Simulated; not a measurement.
The elements of this relaxed crystal are hidden behind letters.

```
lattice vectors (Å)
   3.9365    0.0000    0.0000
   0.0000    3.9365    0.0000
   0.0000    0.0000    3.9365
fractional positions
X 0.0000 0.0000 0.0000
Z 0.5000 0.5000 0.5000
Q 0.0000 0.5000 0.5000
Q 0.5000 0.0000 0.5000
Q 0.5000 0.5000 0.0000
```

Theory: DFT PBE, scalar-relativistic, plane waves, PAW. Cutoff 420 eV, Γ-centred 8×8×8 mesh (5-atom cell), Gaussian smearing of 0.02 eV, no spin polarisation.

```
Space group                              : Pm-3m (No. 221)
Conventional cell                        : a = 3.936 Å
Volume per atom                          : 12.20 Å³
Density                                  : 4.99 g/cm³
Energy over the elements                 : −3.139 eV/atom
Gap on the 8×8×8 mesh of the 5-atom cell : 1.84 eV
```

Energies are uncorrected and count from the elements' standard states at the same level.

Task: X is an s-block element of period 5, Z is a d-block element of period 4 and Q is a p-block element of period 2. Which elements are they?

Result: X = Sr, Z = Ti, Q = O, so the formula is SrTiO3, here in the cubic perovskite type. Density times volume gives a mean mass of 4.99 × 12.20/1.6605 = 36.7 u per atom, and this set has 36.7 u. Around Sr lie 12 O at 2.78 Å and 8 Ti at 3.41 Å; around Ti lie 6 O at 1.97 Å and 8 Sr at 3.41 Å; O has 2 Ti at 1.97 Å, 4 Sr at 2.78 Å and 8 O at 2.78 Å. Other sets within the hints have nearly the same mass, so mass alone doesn't settle it; this one was computed.

Kohn–Sham gaps at this level usually fall short of measured ones. A later test with randomly moved atoms ended 2 meV/atom lower, in R3m at a loose tolerance, which is no clear verdict on its stability.

Wall times with 5 atoms in the input, where recorded: PBE single point, 4.1 s; PBE cell relaxation (2 runs), 11 to 16 s each. They ran on one thread of Intel Xeon at 2.7 GHz. Launch command: `dft run input.yaml --threads 1 --pin off --max-ram 2560MiB --backend cpu --events-out ev --progress --plain --runs-dir out`. This isn't a like-for-like benchmark. The hosts were shared with other jobs. The program was a development build.
